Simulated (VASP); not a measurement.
Crystal: FeI2.

```xyz
3
Lattice="4.0400 0.0000 0.0000 -2.0200 3.4987 0.0000 0.0000 0.0000 6.7500" Properties=species:S:1:pos:R:3 pbc="T T T"
I     2.0200    1.1662    5.0625
I     0.0000    2.3325    1.6875
Fe    0.0000    0.0000    0.0000
```

- Program: VASP 6.6.1
- Task: relaxation of cell and atoms
- Functional: vdW-DF2
- Potentials or basis: VASP PAW PBE potentials, release 64 (I, Fe)
- Cutoff: 600 eV
- k mesh: 8 × 8 × 4
- Occupations: fermi-dirac, width 0.05 eV
- Spin: collinear spin, ferromagnetic start
- Starting moments: [0.0, 0.0, 3.0] μB

At the start: pressure 2.4 GPa; volume 31.80 Å³/atom.

Question: How do energy, volume and symmetry change on relaxing?

Answer: Over 10 steps the energy falls by 25.0 meV/atom and the volume is 35.29 Å³/atom (+11.0 %); space group P-3m1 (No. 164, to 0.05 Å); moment 4.00 μB per cell.

The path:
```tsv
step	energy change (eV)	largest force (eV/Å)	pressure (GPa)	volume (Å³)
1	0.0000	0.0645	2.42	95.41
2	-0.0530	0.2938	-0.01	102.18
3	-0.0531	0.3046	-0.12	102.55
4	-0.0624	0.2171	-0.06	102.94
5	-0.0689	0.0368	0.08	103.72
6	-0.0689	0.0556	0.07	103.64
7	-0.0710	0.0447	0.04	104.04
8	-0.0740	0.0223	0.00	104.95
9	-0.0740	0.0139	-0.04	106.75
10	-0.0750	0.0007	-0.03	105.88
```

Final structure:
```
CELL_PARAMETERS angstrom
4.18523 0.00000 0.00000
-2.09261 3.62452 0.00000
0.00000 0.00000 6.97951
ATOMIC_POSITIONS crystal
I 0.66667 0.33333 0.76259
I 0.33333 0.66667 0.23741
Fe 0.00000 0.00000 0.00000
```

Caveat: the PAW data sets were made with another functional, which shifts forces and pressure a little; the volume moved by +11 % from the deposited cell, more than functionals usually miss.

Cost: the vdW-DF2 cell relaxation behind this (3 atoms in its input) took 20 min (wall time) on one MPI rank of Intel Xeon 6975P-C (Granite Rapids). The command was `mpirun -np 1 vasp_std > vasp.out`. The host was shared with other jobs.
